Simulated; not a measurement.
## AgI (P4/nmm), symmetry broken, then relaxed

Method: DFT PBE+D3(BJ), scalar-relativistic, plane waves, PAW. Settings: plane waves to 420 eV, k-mesh 6×6×4 (Γ-centred), Gaussian smearing 0.05 eV. No spin polarisation. Energies are free energies at this smearing, counted from the undisturbed cell; pressure is positive in compression.

The undisturbed cell (relaxed at this level; this form isn't the usual structure):

```yaml
crystal:
  lattice:
    - [4.39264, 0.00000, 0.00000]
    - [0.00000, 4.39264, 0.00000]
    - [0.00000, 0.00000, 6.23765]
  atoms:
    - { symbol: Ag, position: [0.00000, 0.00000, 0.00000] }
    - { symbol: Ag, position: [0.50000, 0.50000, 0.00000] }
    - { symbol: I, position: [0.00000, 0.50000, 0.69982] }
    - { symbol: I, position: [0.50000, 0.00000, 0.30018] }
```

The atoms are displaced (Å, in the unstrained cell):

```tsv
atom	ux	uy	uz
Ag1	-0.102	-0.096	-0.233
Ag2	0.367	0.071	0.110
I3	-0.194	0.163	-0.299
I4	-0.070	-0.138	0.423
```

The atoms are then relaxed in that fixed cell.

Problem. Does the relaxation return to the undisturbed structure?

Solution. Yes (up to a choice of domain or origin): same space group and volume, and an energy 0.0 meV/atom from it. The disturbance itself cost 260.3 meV/atom. The final space group reads P4/nmm (tolerance 0.05 Å) and the volume changes by 0.00 %.

Final structure:

```
Ag I
1.0
     4.39264    0.00000    0.00000
     0.00000    4.39264    0.00000
     0.00000    0.00000    6.23765
Ag I
2 2
Cartesian
  4.3886 0.0006 6.2363
  2.2050 2.1970 0.0016
  0.0032 2.1953 4.3651
  2.1884 4.3923 1.8723
```

The relaxation, step by step (energy from the first step):

```tsv
step	ΔE (meV/atom)	largest force component (eV/Å)	pressure (GPa)
1	0.0	2.173	n/a
2	-159.3	1.284	n/a
3	-237.5	0.310	n/a
4	-257.6	0.104	n/a
5	-260.3	0.009	n/a
6	-260.3	0.008	n/a
```

Cost: 3 runs of about 3.6 core-minutes in all, on Arm Neoverse V2 (shared hosts).